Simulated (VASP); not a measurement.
Set up this calculation in VASP 6.6.1, as the native input.

```yaml
Task: single point
Functional: PBE
Potentials_or_basis: VASP PAW PBE potentials, release 64 (Cr_pv)
Cutoff: 520 eV
k_mesh: 21 × 21 × 10
Occupations: gaussian, width 0.1 eV
Spin: no spin polarisation
Dipole_correction: no
Further_INCAR_settings: ALGO = Fast; EDIFF = 1e-06; NBANDS = 19
```

The structure of Cr lies in POSCAR:

```
Cr
1.0
    2.4388480750      0.0000000000      0.0000000000
   -1.2194240375      2.1121043889      0.0000000000
    0.0000000000      0.0000000000      4.3483766260
Cr
2
Direct
    0.3333333333      0.6666666667      0.2500000000
    0.6666666667      0.3333333333      0.7500000000
```

This isn't the form of Cr at room conditions, which is bcc.

These files were run (other wordings do the same):

INCAR

```
PREC     = Accurate       # precision mode
ENCUT    = 520            # plane-wave cutoff, eV
EDIFF    = 1E-6           # SCF threshold, eV
ISMEAR   = 0              # smearing method
SIGMA    = 0.1            # smearing width, eV
LREAL    = False          # projectors in reciprocal space
LASPH    = True           # aspherical terms in the spheres
NELM     = 100            # most SCF steps
ALGO     = Fast           # electronic algorithm
ISIF     = 2              # what is computed and relaxed
LWAVE    = False          # write WAVECAR
LCHARG   = True           # write CHGCAR
GGA      = PE             # functional
LELF     = True           # ELF
LVHAR    = True         
NBANDS   = 19             # bands
```

KPOINTS

```
Automatic mesh
0
Gamma
  21 21 10
```

Potentials or basis: VASP PAW PBE potentials, release 64 (Cr_pv).

Run with:

```bash
$ cat potpaw_PBE.64/Cr_pv/POTCAR > POTCAR
$ mpirun -np 1 vasp_std > vasp.out
```

Results of the run:

```json
{"Pressure": "16.2 GPa", "Band gap on the k mesh": "none (metal or under the smearing width)"}
```

Caveat: so large a pressure means that the cell lies far from this level's equilibrium, or that cutoff or potentials fall short; the run has no spin polarisation.

Run time: 60 s on 1 thread of Intel(R) Xeon(R) Platinum 8559C (Emerald Rapids) (shared host), peak memory 0.2 GiB.
